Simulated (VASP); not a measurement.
Set up this calculation in VASP 6.6.1, as the native input.

```yaml
Task: relaxation of cell and atoms
Functional: PBE
Potentials_or_basis: VASP PAW PBE potentials, release 64 (Mg, Pd)
Cutoff: 600 eV
k_mesh: 14 × 14 × 14
Occupations: gaussian, width 0.1 eV
Spin: no spin polarisation
Dipole_correction: no
Further_INCAR_settings: ALGO = Normal; EDIFF = 1e-07; IBRION = 2; EDIFFG = -0.01; NSW = 100; ISIF = 3
```

The structure of MgPd lies in POSCAR:

```
MgPd
1.0
    3.1600000000      0.0000000000      0.0000000000
    0.0000000000      3.1600000000      0.0000000000
    0.0000000000      0.0000000000      3.1600000000
Mg Pd
1 1
Direct
    0.0000000000      0.0000000000      0.0000000000
    0.5000000000      0.5000000000      0.5000000000
```

One way to write it, as run:

INCAR

```
SYSTEM = MgPd
PREC = Accurate
ENCUT = 600
EDIFF = 1E-7
ISMEAR = 0
SIGMA = 0.1
LREAL = .FALSE.
LASPH = .TRUE.
NELM = 100
ALGO = Normal
ISIF = 3
LWAVE = .FALSE.
LCHARG = .FALSE.
GGA = PE
IBRION = 2
NSW = 100
EDIFFG = -0.01
```

KPOINTS

```
Automatic mesh
0
G
  14 14 14
  0 0 0
```

Potentials or basis: VASP PAW PBE potentials, release 64 (Mg, Pd).

Command:

```sh
$ cat potpaw_PBE.64/Mg/POTCAR potpaw_PBE.64/Pd/POTCAR > POTCAR
$ mpirun -np 1 vasp_std > vasp.out
```

Results of the run:

The relaxed volume is 16.13 Å³/atom. The relaxed cell is a = 3.184 Å, b = 3.184 Å, c = 3.184 Å, α = 90.00°, β = 90.00°, γ = 90.00° and the space group after relaxing (to 0.05 Å) is Pm-3m (No. 221). The energy gained by relaxing is 2.5 meV/atom, the ionic steps are 3 and the pressure after relaxing is 0.0 GPa. The band gap on the k mesh is none (metal or under the smearing width).

Run time: 60 s on 1 thread of AMD EPYC 7R43 64-Core Processor (Zen 3) (shared host), peak memory 0.18 GiB.
